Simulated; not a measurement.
Computed with DFT PBE, scalar-relativistic, plane waves, PAW. Settings: cutoff 420 eV, Γ-centred meshes no coarser than 0.19 Å⁻¹ for metals and 0.3 Å⁻¹ for insulators (2π included), Gaussian smearing.

All energies are static (0 K, no zero-point motion). The comparison covers the computed candidates alone. The k mesh leaves about 4 meV/atom of noise in metals. Spin–orbit coupling is left out. No run is spin-polarised.

3 distinct structures were compared, and only named types are asked about.

Task: Which is lower for BiSb, the NaTl (B32) or the CoSn (Bi on Co sites) structure, and by how much?

Result: The NaTl (B32) structure, by 174 meV/atom. It takes 29.5 Å³/atom against 36.0.

Timing: 6 of the runs behind this (PBE cell relaxation) needed 14 s to 6.7 min of wall time each (median 42 s), on 1 to 4 threads of Arm Neoverse V2 (where recorded). Some shared hosts; development build.
